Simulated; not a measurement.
KCl (Fm-3m) from a database structure, relaxed with r2SCAN: the symmetry is Fm-3m (No. 225, cubic); conventional cell a = 6.290 Å, 31.10 Å³ an atom. K is surrounded by 6 Cl at 3.14 Å; Cl is surrounded by 6 K at 3.14 Å. One-shot G0W0@PBE on a 6×6×6 mesh (contour deformation, no spin-orbit coupling), from a PBE gap of 5.194 eV over the mesh points (the G0W0 gap is direct on the mesh); the number N of bands summed and the screening cutoff rise together. Calculated for a static, non-magnetic cell.

```
  N  cutoff (eV)  1000/N  G0W0 gap (eV)
193          120   5.181          7.873
468          220   2.137          8.025
```

Question: Lay a straight line in 1000/N through these rows.

Answer: The slope is -0.0499 eV per unit of 1000/N and the intercept 8.132 eV.

Question: Predict the gap at N = 854 (300 eV).

Answer: 8.132 + (-0.0499) × 1.171 = 8.074 eV; the run gives 8.072 eV, -0.002 eV from the line.

Question: With that run's result added, what limit do the last two rows suggest?

Answer: Their slope is (8.072 − 8.025)/(1.171 − 2.137) = -0.0487, which meets 1/N = 0 at 8.13 eV, against 8.132 eV from the first line. The two lines nearly agree; the k mesh isn't extrapolated.

Run times: 3 timed runs behind this (inputs of 2 atoms) took 47 to 99 s of wall time each, on one NVIDIA H100 GPU, with 4 threads of AMD EPYC 7R13 (Zen 3). The hosts were shared with other jobs. The program was a development build.
